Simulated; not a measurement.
**MnAu: the effect of functional**

The system is MnAu.

```
Au Mn
1.0
     3.12363    0.00000    0.00000
     0.00000    3.12363    0.00000
     0.00000    0.00000    3.24230
Au Mn
1 1
Direct
  0.00000 0.00000 0.00000
  0.50000 0.50000 0.50000
```

The cell comes from a database or a generator and needn't be the stable form of this composition.

The cell isn't the ideal one: volume scaled by 0.94.

Alike in all runs:

| Item | Value |
| --- | --- |
| Program | unnamed code |
| Task | single point |
| Potentials or basis | all-electron LAPW, scalar-relativistic |
| Cutoff | 260 eV (chosen from the basis error) |
| Basis error allowed | 0.001 eV/atom |
| k mesh | 8 × 8 × 8 |
| Occupations | fermi-dirac, width 0.05 eV |
| Spin | collinear spin, ferromagnetic start |
| Starting moments | [0.0, 4.0] μB |

Problem. One run gave: pressure -7.3 GPa; moment 3.89 μB. Which functional did it use?
A. r2SCAN
B. LDA
C. PBEsol

Solution. B.

```csv
functional,pressure (GPa),moment (μB)
LDA,-7.3,3.89
PBEsol,-1.4,3.96
r2SCAN,6.7,4.28
```

Wall times with 2 atoms in the input: PBEsol single point, 39 s; LDA single point, 40 s; r2SCAN single point, 64 s. They ran on 2 threads of Arm Neoverse V1. Each time covers all that its run computed. The hosts were shared, so the times are rough. The program was a development build.
